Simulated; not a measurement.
YSb:

```
Sb Y
1.0
     0.00000    3.09500    3.09500
     3.09500    0.00000    3.09500
     3.09500    3.09500    0.00000
Sb Y
1 1
Direct
  0.00000 0.00000 0.00000
  0.50000 0.50000 0.50000
```

Base run:

```yaml
Program: an electronic-structure code
Functional: PBE0
Potentials_or_basis: all-electron PAW datasets made for the crystal
Cutoff: 270 eV (chosen from the basis error)
k_mesh: 6 × 6 × 6
Occupations: fermi-dirac, width 0.05 eV
Spin: no spin polarisation
```

Its results: band gap on the k mesh none (metal or under the smearing width); pressure 0.1 GPa.

Task: The run is repeated on the same cell with these changes: functional from PBE0 to PBEsol; cutoff from 270 eV (chosen from the basis error) to 240 eV (chosen from the basis error). What comes out?

Result: Band gap on the k mesh none (metal or under the smearing width); pressure -2.1 GPa.

Caveats: the k mesh is thin for a metal, which can move the energy by tens of meV per atom.

Wall-clock times with 2 atoms in the input: PBEsol single point, 4.6 s; PBE0 single point, 3.8 min. They ran on 2 threads of AMD EPYC 7R43 (Zen 3). Each time covers all that its run computed. The hosts were shared, and the program was a development build.
